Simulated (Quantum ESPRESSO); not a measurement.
CrB2 under changes of volume

One of the cells (7.817 Å³/atom); the others are scaled copies at fixed shape and fractional positions:

```
Cr B
1.0
     2.97000    0.00000    0.00000
    -1.48500    2.57210    0.00000
     0.00000    0.00000    3.07000
Cr B
1 2
Direct
  0.00000 0.00000 0.00000
  0.66667 0.33333 0.50000
  0.33333 0.66667 0.50000
```

| Quantity | Value |
| --- | --- |
| Program | Quantum ESPRESSO 7.5 |
| Functional | LDA |
| Potentials or basis | PseudoDojo 0.4.1 SR LDA standard |
| Cutoff | 1279 eV |
| Density cutoff | 5116 eV |
| k mesh | 10 × 10 × 9 |
| Occupations | fermi-dirac, width 0.05 eV |
| Spin | collinear spin, ferromagnetic start |
| Starting moments | [3.0, 0.0, 0.0] μB |

| volume (Å³/atom) | energy over the lowest point (meV/atom) | pressure (GPa) | moment (μB per cell) |
| --- | --- | --- | --- |
| 7.348 | 0.00 | -3.6 | 0.65 |
| 7.505 | 5.93 | -8.8 | 0.86 |
| 7.661 | 16.80 | -13.7 | 1.00 |
| 7.817 | 31.97 | -17.9 | 1.16 |
| 7.974 | 51.31 | -22.0 | 1.25 |
| 8.130 | ? | ? | ? |
| 8.286 | 101.51 | -28.8 | 1.42 |

Problem. What does the run at 8.130 Å³/atom give?

Solution. Energy over the lowest point 74.64 meV/atom; pressure -25.7 GPa; moment 1.33 μB per cell.

Worked out: A Birch-Murnaghan fit of order 3 (a polynomial in V^(-2/3)) to the other rows has its minimum at 7.24 Å³/atom, just outside them, with B0 = V·E''(V) = 249 GPa (rough, since the energies scatter) at fixed shape and positions, which overstates the stiffness. It gives 74.61 meV/atom at 8.130 Å³/atom, against the run's 74.64, and -dE/dV = -25.8 GPa, against -25.7. A parabola through the other rows of the moment, of slope 0.493 μB per Å³/atom there, gives 1.35 μB, against the run's 1.33.

Energies are extrapolated to zero smearing.

Caveats: a cell with one magnetic atom can't hold antiferromagnetic order, which such compounds often take.

Run times: 7 timed runs behind this (LDA single point; inputs of 3 atoms) needed 2.2 to 2.9 min of wall time each (median 2.4 min), on one thread of Arm Neoverse V1. Launch command: `OMP_NUM_THREADS=1 pw.x -in pw.in > pw.out`. The hosts were shared, so the times are rough.
